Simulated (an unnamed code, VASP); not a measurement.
**CuO (Tenorite): VASP beside the unnamed code**

```
Cu O
1.0
     2.29776   -1.67913    0.00000
     2.29776    1.67913    0.00000
    -0.84334    0.00000    5.05944
Cu O
2 2
Direct
  0.49680 0.00320 0.50000
  0.00320 0.49680 0.00000
  0.40560 0.57140 0.75370
  0.57140 0.40560 0.25370
```

Alike in both runs: functional PBEsol; k mesh 8 × 8 × 5; occupations fermi-dirac, width 0.05 eV; no spin polarisation.

|  | VASP | unnamed code |
| --- | --- | --- |
| version | VASP 6.6.1 | unnamed code |
| potentials or method | VASP PAW PBE potentials, release 64 (Cu, O) | unnamed-code PAW |
| plane-wave cutoff (eV) | 520 | 420 |
| valence electrons in the cell | 34 | 50 |
| task | single point | band structure |

```tsv
	VASP	unnamed code	unnamed code less VASP
gap on the k mesh at the Fermi level (eV)	none	none	-
pressure (GPa)	5.0	4.2	-0.80
largest component of the traceless stress (GPa)	1.97	2.22	+0.251
rms of the force components (eV/Å)	0.472	0.462	-0.0104
```

Atom by atom the forces differ by 0.023 eV/Å (rms over components). A gap of «none» marks a metal or a gap that the smearing closes. The functional is the same, so the differences come from potentials, cutoffs and numerics. The two sets of potentials don't hold the same shells in valence.

Caveats: the run has no spin polarisation; semilocal functionals often make such compounds metallic where correlation or magnetic order opens a gap, which also shifts bond lengths; the PAW data sets were made with another functional, which shifts forces and pressure a little (VASP); the pressure holds a Pulay correction of +0.8 GPa for the finite cutoff (unnamed code); the PAW data sets come from PBE, with cores solved anew for the run's functional, which leaves a small shift of forces and pressure (unnamed code).

Run times:

- unnamed code: 16 s of wall time on 2 threads of an Arm Neoverse V1, started by `dft run input.yaml --threads 2 --pin off --max-ram 5632MiB --backend cpu --events-out ev --progress --plain --runs-dir out`.

Each run was timed once on a host shared with other jobs, which can slow it. A time includes anything else that the run computed. The unnamed code was a development build.
